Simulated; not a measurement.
**Structures of B₂Ru: which is lowest?**

Plane-wave DFT with scalar-relativistic PAW potentials, cutoff 420 eV, Γ-centred meshes chosen by cell and gap, Gaussian smearing with energies taken to zero width. Every cell was relaxed (cell and atoms) in a run of its own, within the symmetry of its start. Functional: PBEsol.

Relaxed structures (starts from databases or built by putting these elements on another compound's sites):
A. P6/mmm, 3 atoms in the computed cell, a = 3.171 Å, c = 2.876 Å; sites (symmetry × multiplicity) Ru 6/mmm × 1, B -6m2 × 2; start: built
B. Fddd, 6 atoms in the computed cell, a = 3.965 Å, b = 6.637 Å, c = 7.989 Å; sites (symmetry × multiplicity) B ..2 × 16, Ru 222 × 8; start: built
C. I4/mmm, 3 atoms in the computed cell, a = 2.724 Å, c = 6.811 Å; sites (symmetry × multiplicity) B 4mm × 4, Ru 4/mmm × 2; start: built
D. Pmmn, 6 atoms in the computed cell, a = 2.852 Å, b = 4.623 Å, c = 4.023 Å; sites (symmetry × multiplicity) B m.. × 4, Ru mm2 × 2; start: database

Question: Rank them by energy. Could pressure change the order?

Answer:
```tsv
structure	group	E − E(lowest) (meV/atom)	V (Å³/atom)	gap on mesh (eV)
D	Pmmn	0.0	8.84	0.00
B	Fddd	147	8.76	0.00
C	I4/mmm	352	8.43	0.00
A	P6/mmm	477	8.35	0.00
```

D is lowest, 147 meV/atom under B. C is denser by 0.42 Å³/atom, so pressure favours it: ΔE/ΔV, with ΔE in eV and 1 eV/Å³ = 160.2 GPa, gives about 136 GPa for equal enthalpy if both cells were rigid; at such pressures compression changes ΔV much, so this is a scale only. Other structures may lie lower than all of these, and vibrations aren't counted.

Timing: 4 timed runs behind this (PBEsol cell relaxation; inputs of 3 to 6 atoms) took 16 s to 2.4 min of wall time each, on one thread of various AMD EPYC and Intel Xeon processors. Launch command: `dft run input.yaml --threads 1 --pin off --max-ram 2560MiB --backend cpu --events-out ev --progress --plain --runs-dir out`. The hosts were shared, so the times are rough. The program was a development build.
